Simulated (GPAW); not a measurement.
Runs of GPAW 26.7.0 on Sb. Symmetry: R-3m, No. 166, trigonal system. The conventional cell has a = 4.308 Å, b = 4.308 Å, c = 11.274 Å, α = 90.00°, β = 90.00°, γ = 120.00°. Sb (site symmetry 3m) is surrounded by 3 Sb at 2.91 Å. 

```tsv
task	level	potentials or basis	cell	k mesh	cutoff (eV)	maxiter	convergence	optimizer	fmax	max steps	gap on the mesh (eV)	pressure (GPa)	relaxed volume (Å³/atom)	largest force (eV/Å)
single point	PBEsol	PAW data sets generated in the run's folder for this functional, pw	as given	8 × 8 × 8	600	150	-	-	-	-	none	(a)	-	0.09
single point	PBE	GPAW PAW data sets (gpaw-data 1.2.1), pw	as given	6 × 6 × 6	450	120	default	-	-	-	none	0.9	-	(b)
relaxation of cell and atoms	PBEsol+D3(BJ)+ATM	PAW data sets generated in the run's folder for this functional, pw	relaxed	6 × 6 × 6	600	150	density=1e-05 forces=0.0001	BFGS	0.02 eV/Å	60	none	0.0	28.51	-
relaxation of cell and atoms	PBEsol+D3	PAW data sets generated in the run's folder for this functional, pw	relaxed	6 × 6 × 6	600	150	density=1e-05 forces=0.0001	BFGS	0.02 eV/Å	60	none	-0.1	29.36	0.02
```

Alike in all rows: no spin polarisation; smearing fermi-dirac 0.05 eV.

Problem. Estimate the missing entries.

Solution. (a) -0.3; (b) 0.06.

Caveats: the real-space grid changes only in steps as the cell moves (some runs); pairwise dispersion overbinds metals, which lowers pressure and volume (some runs); the cutoff is short for stress and forces, so pressures can be off by a GPa or more (some runs).

A k mesh can miss the band edges, and the runs leave out spin-orbit coupling on Sb.

A gap of «none» marks a metal or a gap under the smearing width.

Run times: 4 timed runs behind this (inputs of 2 atoms) took 17 s to 4.3 min of wall time each, on one thread of various Arm Neoverse and Intel Xeon processors. Of these: PBE single point, 17 s; PBEsol single point, 55 s; PBEsol+D3 cell relaxation, 4.2 min. Each time covers all that its run computed. The hosts were shared, so the times are rough.
